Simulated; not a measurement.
Space group Pm-3m (No. 221). a = 2.989 Å, b = 2.989 Å, c = 2.989 Å, α = 90.00°, β = 90.00°, γ = 90.00°
| atom | site | symmetry | x | y | z |
| --- | --- | --- | --- | --- | --- |
| Ti | 1b | m-3m | 0.5000 | 0.5000 | 0.5000 |
| Fe | 1a | m-3m | 0.0000 | 0.0000 | 0.0000 |

Equation of state of this TiFe structure (not necessarily the ground state), with shape and atoms relaxed at each volume where symmetry leaves them free. It has no gap at any of these volumes. The calculation used DFT r2SCAN, scalar-relativistic, plane waves, PAW.

Settings: cutoff 500 eV, Γ-centred mesh 14×14×14 on the computed 2-atom cell, Gaussian smearing of 0.10 eV; collinear spin.

```csv
V (Å³/atom),E − E(largest V) (meV/atom),P (GPa)
11.752,-4.70,18.30
12.152,-39.36,9.59
12.553,-53.84,2.17
13.354,-36.81,0.01
13.755,-32.53,-3.04
14.155,-21.73,-5.10
14.690,0.00,-7.94
```

Problem. Does one Birch–Murnaghan curve describe these points?

Solution. Not well: the fit leaves 3.19 meV/atom rms, which suggests a change of structure or state along the series.

The state reached may not be the lowest one.

1 further run of this set didn't finish or converge.

Cost: 7 runs of about 24 core-minutes in all, on Intel Xeon Processor @ 2.50GHz (Skylake/Cascade Lake) (shared hosts).